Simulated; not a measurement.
NbP: the effect of functional

NbP:

```xyz
4
Lattice="-1.7078 1.7078 5.8527 1.7078 -1.7078 5.8527 1.7078 1.7078 -5.8527" Properties=species:S:1:pos:R:3 pbc="T T T"
Nb    1.7078    0.0000    2.9249
Nb    0.0000    0.0000    5.8513
P     0.0000    1.7078    3.8949
P     0.0000    0.0000    0.9686
```

The cell is a database's computed one.

The cell isn't the ideal one: volume scaled by 1.06.

Alike in all runs:

```yaml
Program: an electronic-structure code
Task: single point
Potentials_or_basis: all-electron LAPW, scalar-relativistic
Cutoff: 198 eV (chosen from the basis error)
Basis_error_allowed: 0.002 eV/atom
k_mesh: 11 × 11 × 11
Occupations: fermi-dirac, width 0.05 eV
Spin: no spin polarisation
```

| functional | pressure (GPa) |
| --- | --- |
| LDA | ? |
| PBEsol | -15.4 |
| r2SCAN | -11.4 |

What does the run with functional LDA give?

Pressure -18.1 GPa.

Cost: 3 timed runs behind this (inputs of 4 atoms) took 55 to 77 s of wall time each, on 2 threads of Arm Neoverse V1 or Arm Neoverse V2. The hosts were shared with other jobs. The program was a development build.
